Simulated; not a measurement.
Runs of the program on WS2 (Tungstenite). Symmetry: P6_3/mmc, No. 194, hexagonal system. Conventional cell: a = 3.180 Å, b = 3.180 Å, c = 12.500 Å, α = 90.00°, β = 90.00°, γ = 120.00°. W (site symmetry -6m2) has 6 S at 2.41 Å as nearest neighbours. S (site symmetry 3m) has 3 W at 2.41 Å as nearest neighbours.

```tsv
level	cutoff (eV)	gap on the mesh (eV)	pressure (GPa)	largest force (eV/Å)
PBE	259	1.12	2.3	(c)
r2SCAN	259	1.23	(b)	(a)
LDA	260	1.04	-5.6	0.36
PBEsol	259	1.08	-2.7	0.15
```

Alike in all rows: task band structure; potentials or basis all-electron LAPW, scalar-relativistic; no spin polarisation; cell as given; k mesh 10 × 10 × 3; smearing fermi-dirac 0.05 eV; basis error allowed 0.002 eV/atom.

Question: Estimate the missing entries.

Answer: (a) 0.11; (b) 0.3; (c) 0.13.

Caveats: spin-orbit coupling is left out, which moves the levels of the heavy elements; this functional lacks dispersion, which binds the layers, so the pressure and a relaxed spacing across them are unreliable (some runs).

A k mesh can miss the band edges, and the runs leave out spin-orbit coupling on W.

Wall-clock times with 6 atoms in the input: PBEsol band structure, 29 s; PBE band structure, 31 s; LDA band structure, 31 s; r2SCAN band structure, 33 s. They ran on 4 threads of Arm Neoverse V2. This isn't a like-for-like benchmark. The hosts were shared with other jobs. The program was a development build.
